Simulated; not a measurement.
A sound run on NiAgSe₂ (R3m), total moment held at 0.6 μB (DFT, PBEsol, PAW with the program's default frozen-core files, scalar-relativistic):

```yaml
crystal:
  lattice:
    - [1.8206491174, 1.051152258, 6.9203226147]
    - [-1.8206491174, 1.051152258, 6.9203226147]
    - [0.0, -2.102304516, 6.9203226147]
  atoms:
    - { symbol: Ni, position: [0.002859, 0.002859, 0.002859], spin: 0.6 }
    - { symbol: Ag, position: [0.851072, 0.851072, 0.851072] }
    - { symbol: Se, position: [0.727681, 0.727681, 0.727681] }
    - { symbol: Se, position: [0.274388, 0.274388, 0.274388] }
magnetization:
  spin_polarized: true
  initial_magnetization: 0.6
  spin_locking: { lock_magnetization: hard }
kpoints:
  mp_grid: { grid: [8, 8, 8] }
scf:
  occupations: { method: fermi_dirac, width: 0.05 }
  lower_state_search: "off"
hamiltonian:
  xc: pbesol
  pseudopotentials: { kind: paw }
output:
  forces: true
  stress: true
  eigenvalues: true
  write_density: true
  write_potential: true
  elf: true
  volumetric_format: npy
```

It converged in 15 iterations. Site moments (μB): Ni1 0.35, Ag2 0.03, Se3 0.06, Se4 0.05. Cell moment 0.60 μB. Pressure -4.36 GPa.

The input is then changed, output keys apart:

```diff
+  eigensolver: { kind: davidson }
+  hubbard: { sites: [{ species: Ni, l: d, u_eff: 2.0 }], double_counting: fll }
+accuracy: medium
```

Problem. How does the run end?

Solution. The calculation finished and met its thresholds. Free energy -24175.1966 eV against -24176.1140 eV (not comparable, since the functional, the files or the filling changed), cell moment 0.60 μB, pressure -4.19 GPa.
```
Warning: output.stress: scf.convergence.dr2_threshold = 1e-7 eV (the SCF's general default) is looser than the 4e-10 eV advised for a printed stress (1e-10 eV for each atom of the cell: 4). What an SCF threshold leaves in a stress goes as its square root, and in the free energy as the threshold itself, and one threshold admits the most on a small cell: of the crystals measured, under no hybrid fun …
basis.fft_grid_basis auto: the FFT boxes are laid along the combinations [[1, -1, 0], [0, 1, 0], [0, -1, 1]] of the cell's own vectors, 3.641, 7.233 and 3.641 Å long. The dense box has 25×50×25 points. Along the cell's own vectors, as sized, it would have 50×50×50, 4.00 times as many. Of the 6 symmetry operations that the crystal satisfies within crystal.symmetry.tolerance (time reversal apart; of …
Ni: projections on atomic orbitals take those of the free atom [Ne] 3s2 3p6 3d8 4s2, of charge +0.00 (hamiltonian.pseudopotentials.projection_atoms); the dataset's partial waves leave at most 1.6e-6 of an orbital's norm unspanned inside its sphere
Ag: projections on atomic orbitals take those of the free atom [Ar 3d10] 4s2 4p6 4d10 5s1, of charge +0.00 (hamiltonian.pseudopotentials.projection_atoms); the dataset's partial waves leave at most 1.2e-5 of an orbital's norm unspanned inside its sphere
Se: projections on atomic orbitals take those of the free atom [Ar] 3d10 4s2 4p4, of charge +0.00 (hamiltonian.pseudopotentials.projection_atoms); the dataset's partial waves leave at most 2.3e-6 of an orbital's norm unspanned inside its sphere
Engine: dft
Pseudopotentials: kind: paw
[...]
--- Band table (eV; the first three rows and the last of 130) ---
  k-point 0 ↑: bands = ["-91.9555", "-80.2952", "-52.5163", "-52.5163", "-52.4867", "-43.8641", "-43.7915", "-43.7915", "-37.0099", "-37.0099", "-37.0097", "-37.0031", "-37.0031", "-36.9040", "-36.8997", "-36.8997", "-36.8881", "-36.8881", "-3.6775", "-1.9662", "4.7367", "6.4903", "6.7032", "6.7032", "7.1253", "7.1253", "7.2665", "7.2665", "8.3168", "8.3168", "8.7230", "10.0816", "10.9679", "10.96 …
  k-point 1 ↑: bands = ["-91.9555", "-80.2951", "-52.5165", "-52.5163", "-52.4866", "-43.8640", "-43.7923", "-43.7917", "-37.0100", "-37.0099", "-37.0096", "-37.0031", "-37.0030", "-36.9039", "-36.8997", "-36.8997", "-36.8881", "-36.8880", "-3.5236", "-1.9143", "4.9100", "6.4779", "6.5903", "6.7200", "6.9611", "7.1401", "7.2399", "7.3150", "8.2096", "8.2711", "8.6958", "9.8580", "10.4197", "10.731 …
  k-point 2 ↑: bands = ["-91.9555", "-80.2951", "-52.5171", "-52.5165", "-52.4866", "-43.8638", "-43.7945", "-43.7923", "-37.0101", "-37.0099", "-37.0094", "-37.0031", "-37.0026", "-36.9037", "-36.8998", "-36.8997", "-36.8881", "-36.8876", "-3.0986", "-1.8004", "5.3045", "6.0468", "6.3120", "6.7177", "6.8924", "7.1937", "7.2565", "7.4541", "7.7816", "8.2214", "8.5909", "9.1006", "10.0514", "10.142 …
  k-point 64 ↓: bands = ["-91.3971", "-80.2925", "-51.9775", "-51.9775", "-51.9330", "-43.8623", "-43.7874", "-43.7874", "-37.0029", "-37.0029", "-37.0018", "-36.9982", "-36.9982", "-36.8943", "-36.8911", "-36.8911", "-36.8816", "-36.8816", "-3.5605", "-2.0936", "5.3688", "6.7952", "6.7952", "7.0862", "7.2389", "7.2389", "7.4895", "7.7140", "7.7140", "8.8188", "8.8188", "9.5992", "10.7055", "10.70 …
Occupation matrices written to <dir>
```

Time and hardware: of two timed runs behind this (inputs of 4 atoms), the shorter needed 20 s of wall time and the longer 26 s, on 2 threads of Intel Xeon 6975P-C (Granite Rapids). Launch command: `dft run input.yaml --threads 2 --pin off --max-ram 6144MiB --backend cpu --events-out ev --progress --plain --runs-dir out`. The hosts were shared, so the times are rough. The program was a development build.
